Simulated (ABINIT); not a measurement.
Runs of ABINIT 10.8.3 (patched build) on I. The structure is orthorhombic, space group Fmmm (No. 69). The conventional cell has a = 4.384 Å, b = 4.731 Å, c = 7.820 Å, α = 90.00°, β = 90.00°, γ = 90.00°. Around I (site symmetry mmm) lie 4 I at 3.23 Å. 

```csv
task,potentials or basis,cell,k mesh,cutoff (eV),cutoff smearing ecutsm (Ha),stop of the response cycle (tolvrs),q points,q points (reduced),electron-positron correlation,gap on the mesh (eV),pressure (GPa)
single point,PseudoDojo NC SR LDA v0.4.1 standard,cell relaxed,7 × 7 × 7,952,-,-,-,-,-,none,0.0
phonons at a zone-boundary q,PseudoDojo NC SR LDA v0.4.1 standard,cell relaxed at zero pressure by an earlier run,8 × 8 × 8,952,0.5,1e-08,["Z"],"[[0.5, 0.5, 0.0]]",-,none,(a)
positron lifetime,JTH PAW LDA v2.0,as given,6 × 6 × 6,299,-,-,-,-,Sterne-Kaiser GGA,none,-2.2
relaxation of cell and atoms,PseudoDojo NC SR LDA v0.4.1 standard,relaxed,7 × 7 × 7,952,0.5,-,-,-,-,none,0.0
```

Alike in all rows: level LDA; no spin polarisation; smearing fermi-dirac 0.05 eV.

Problem. Fill in the values left out.

Solution. (a) -0.1.

Caveats: an odd number of electrons without spin polarisation forces a metal; a magnetic or distorted state may lie lower; the mesh is coarse for a metal's response (some runs); the PAW basis is incomplete for the positron (some runs).

A k mesh can miss the band edges, and the runs leave out spin-orbit coupling on I.

A gap of «none» marks a metal or a gap under the smearing width.

Timing: 4 timed runs behind this needed 4.1 s to 20 min of wall time each, on one thread of AMD EPYC 9R45 (Zen 5) or Intel Xeon Platinum 8259CL (Skylake/Cascade Lake). Among them: LDA single point, 50 s; LDA cell relaxation, 20 min. Launch command: `abinit run.abi > log 2>&1`. The times give a sense of scale, and aren't a controlled comparison. The hosts were shared with other jobs, which can slow a run.
